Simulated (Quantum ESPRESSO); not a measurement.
ScS:

```xyz
2
Lattice="0.0000 2.5830 2.5830 2.5830 0.0000 2.5830 2.5830 2.5830 0.0000" Properties=species:S:1:pos:R:3 pbc="T T T"
Sc    2.5830    2.5830    2.5830
S     0.0000    0.0000    0.0000
```

```yaml
Program: Quantum ESPRESSO 7.5
Task: single point
Functional: PBE
Potentials_or_basis: SSSP 1.3 efficiency PBE
Cutoff: 816 eV
Density_cutoff: 5987 eV
k_mesh: 9 × 9 × 9
Occupations: fermi-dirac, width 0.05 eV
Spin: no spin polarisation
```

On this cell: pressure 3.3 GPa; largest force zero by symmetry; band gap on the k mesh none (metal or under the smearing width).

The same run follows on a disturbed copy (atoms moved at random, drawn with an rms of 0.05 Å):

```
Sc S
1.0
     0.00000    2.58300    2.58300
     2.58300    0.00000    2.58300
     2.58300    2.58300    0.00000
Sc S
1 1
Direct
  0.49778 0.50233 0.51503
  0.99759 0.00678 0.99349
```

What does the disturbed cell give?

The energy (extrapolated to zero smearing) moves by +9.4 meV/atom; pressure 3.5 GPa; largest force 0.520 eV/Å; band gap on the k mesh none (metal or under the smearing width).

Forces on the atoms (eV/Å):
```
Sc  -0.317 -0.405  0.078
S    0.317  0.405 -0.078
```

Stress tensor (GPa, compression positive):
```
 3.59 -0.07  0.02
-0.07  3.83  0.02
 0.02  0.02  3.22
```

Time and hardware: of two timed runs behind this (PBE single point; inputs of 2 atoms), the shorter took 15 s of wall time and the longer 2.2 min, on one thread of Arm Neoverse V2. Launch command: `OMP_NUM_THREADS=1 pw.x -in pw.in > pw.out`. The hosts were shared with other jobs, which can slow a run.
